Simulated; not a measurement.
**Conduction electrons in Lu (P6_3/mmc)**

```yaml
crystal:
  lattice:
    - [3.50372, 0.00000, 0.00000]
    - [-1.75186, 3.03431, 0.00000]
    - [0.00000, 0.00000, 5.46649]
  atoms:
    - { symbol: Lu, position: [0.33333, 0.66667, 0.25000] }
    - { symbol: Lu, position: [0.66667, 0.33333, 0.75000] }
```

Conventional cell: a = 3.504 Å, b = 3.504 Å, c = 5.466 Å, α = 90.00°, β = 90.00°, γ = 120.00°. Lu (atom 1) has 12 Lu at 3.40 to 3.50 Å as nearest neighbours.

Unless marked otherwise, the numbers come from r²SCAN, all-electron LAPW, scalar-relativistic. k mesh 12×12×6, fine mesh 20×20×12, Fermi-Dirac smearing of 0.080 eV, basis error target 1 meV/atom. The cell was relaxed by PAW under this functional.

Levels and slopes are solved on a 20×20×12 mesh, and each state is taken as quadratic over its cell.

(1) What is the density of states at the Fermi level, and which bare Sommerfeld coefficient follows?

(2) What Drude plasma energy and σ/τ do the band velocities give?

(3) Which bands cross the Fermi level, and what do they carry?

(4) Map the plane k₃ = 1/2 of the mesh: how many bands lie under the Fermi level at each point, counted from the least on the plane?

(5) On PAW files the program sums the optical response inside the mesh cells, interband lines and its own Drude term. Where does ε₁ rise through zero (a sharp plasmon if ε₂ is small there), and how much light is reflected?

(6) What does PAW give for the same cell?

Results:

(1) N(E_F) = 1.62 states/eV/atom (both spins), so γ = (π²/3) k_B² N(E_F) = 3.81 mJ/(mol-atom K²) without electron-phonon or spin-fluctuation enhancement.

(2) (ħω_p,α)² = (e²/ε₀VN_k) Σ_nkσ (∂E/∂k_α)² δ(E − E_F) gives ħω_p = (3.44, 3.44, 5.16) eV along x, y, z, and σ/τ = ε₀ω_p² = 2.41×10²⁰ Ω⁻¹m⁻¹s⁻¹ along x. Weighted by the density of states, the mean Fermi speed is 0.332×10⁶ m/s; the surface has an area of 15.1 Å⁻² for each spin direction.

(3) 

```csv
band,filled part,N (states/eV/cell),speed (10⁶ m/s),5th to 95th percentile,area (Å⁻²),filling
1,0.65,1.7,0.33,0.25 to 0.39,7.86,partly filled
2,0.35,1.54,0.335,0.24 to 0.47,7.24,partly filled
```

(4) k₁ runs to the right and k₂ upwards, each from −½ to ½ with 0 in the middle (the axes needn't be at right angles):
```
00000000000000000000
00000000000000002000
00000000000000002200
00000000000000002220
00000000000000000000
00000000000000000000
00000000000000000000
00000000000000000000
00000000000000000000
00000000000000000000
00000000000000000000
00000000000000000000
00000000000000000000
00000000000000000000
00000000000000000000
00222000000000000000
00022000000000000000
00002000000000000000
00000000000000000000
00000000000000000000
```

(5) 

* Fine mesh: 20, 20, 12
* Window top: 20 eV
* Line width: 0.15 eV
* Drude damping: 0.03 eV
* ε₁ rises through zero at x: 0.78, 4.83, 7.68, 13.43 eV
* ε₂ there x: 17.07, 3.27, 3.2, 0.32
* ε₁ rises through zero at z: 1.16, 7.78, 8.63, 13.35 eV
* ε₂ there z: 10.83, 1.97, 4.04, 0.33
* Plasma energy (x, y, z): 3.361, 3.361, 4.911 eV
* Reflectivity at 1 eV, x-polarised: 0.477
* Reflectivity at 2 eV, x-polarised: 0.5195
* Reflectivity at 3 eV, x-polarised: 0.5951

The plasma energy here is the program's own sum at the run's smearing; it differs from the value above by up to 5 %, through mesh and smearing.

(6) N(E_F) = 1.62 states/eV/atom and ħω_p,x = 3.44 eV.

Known limits: large density of states at the Fermi level, a magnetic or distorted state may lie lower; these sums move with the mesh, by several per cent and more for small sheets; frozen-core PAW files fitted under PBE, their cores solved anew for the functional of the run.

Run times: of two timed runs behind this (r2SCAN band structure; inputs of 2 atoms), the shorter needed 3 min of wall time and the longer 6.6 min, on one thread of Intel Xeon 6975P-C (Granite Rapids). Launch command: `dft run input.yaml --threads 1 --pin off --max-ram 3072MiB --backend cpu --events-out ev --progress --plain --runs-dir out`. The hosts were shared, and the program was a development build.
